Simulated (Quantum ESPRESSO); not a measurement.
Runs of Quantum ESPRESSO 7.5 on AlAs. It takes space group F-43m (No. 216, cubic). The conventional cell has a = 5.661 Å, b = 5.661 Å, c = 5.661 Å, α = 90.00°, β = 90.00°, γ = 90.00°. As (site symmetry -43m) is surrounded by 4 Al at 2.45 Å. Al (site symmetry -43m) is surrounded by 4 As at 2.45 Å. 

```tsv
k mesh	mesh quality	gap on the mesh (eV)	pressure (GPa)
10 × 10 × 10	not flagged	1.33	0.5
4 × 4 × 4	coarse	1.29	0.8
6 × 6 × 6	not flagged	(b)	0.5
2 × 2 × 2	coarse	(a)	5.8
8 × 8 × 8	not flagged	1.33	0.5
```

Alike in all rows: task dielectric tensor; level PBEsol; potentials or basis PseudoDojo 0.4.1 SR PBEsol standard; no spin polarisation; cell as given; cutoff (eV) 1143; smearing fermi-dirac 0.05 eV.

**Question.** Fill in the values left out.

**Answer.** (a) 1.10; (b) 1.32.

Caveats: some runs use coarse meshes; on a mesh that holds Γ this program's dielectric tensor can be off by some percent beyond the error of the mesh (some runs); the cell is more than 3 GPa from zero pressure, which shifts response properties (some runs).

A k mesh can miss the band edges, and the runs leave out spin-orbit coupling on As.

Timing: 5 timed runs behind this (inputs of 2 atoms) took 94 s to 18 min of wall time each (median 7.1 min), on one thread of Intel Xeon at 2.5 GHz (Skylake/Cascade Lake). The hosts were shared with other jobs.
